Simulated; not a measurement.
A 2-atom cell of MgSe (F-43m) from a materials database (r2SCAN geometry), in the program:

```cif
data_structure
_symmetry_space_group_name_H-M 'F-43m'
_symmetry_Int_Tables_number 216
_cell_length_a 5.9471
_cell_length_b 5.9471
_cell_length_c 5.9471
_cell_angle_alpha 90.000
_cell_angle_beta 90.000
_cell_angle_gamma 90.000
_cell_volume 210.34
loop_
_atom_site_label
_atom_site_type_symbol
_atom_site_symmetry_multiplicity
_atom_site_Wyckoff_symbol
_atom_site_fract_x
_atom_site_fract_y
_atom_site_fract_z
_atom_site_occupancy
Mg1 Mg 4 a 0.00000 0.00000 0.00000 1
Se1 Se 4 d 0.25000 0.25000 0.75000 1
```

G0W0@r2SCAN with 197 empty bands, a screening cutoff of 140 eV and a 4×4×4 mesh (PAW, contour deformation) gives 4.445 eV over the mesh points, from an r2SCAN gap of 3.328 eV; it sums over 210 bands with 181 plane waves in the screening and a wave cutoff of 500 eV. The G0W0 figures hold for the stated bands, cutoff and mesh and aren't extrapolated. (Simulation; spin polarisation is off.)

**Question.** Estimate the gap with potentials of the kind norm-conserving.

**Answer.** 4.436 eV (-0.009 eV), from a Kohn-Sham gap of 3.330 eV.

**Question.** Another run gave a Kohn-Sham gap of 3.328 eV and a G0W0 gap of 4.336 eV, summing over 98 bands with 65 plane waves in the screening and a wave cutoff of 500 eV. What was changed?

**Answer.** Empty bands 85, screening cutoff 80 eV. The counts of bands and plane waves show it.

Spin-orbit coupling is left out.

Time and hardware: 3 timed runs behind this (inputs of 2 atoms) took 11 to 79 s of wall time each, on 2 threads of Arm Neoverse V1. Launch command: `dft run input.yaml --threads 2 --pin off --max-ram 3686MiB --backend cpu --events-out ev --progress --plain --runs-dir out`. The hosts were shared with other jobs. The program was a development build.
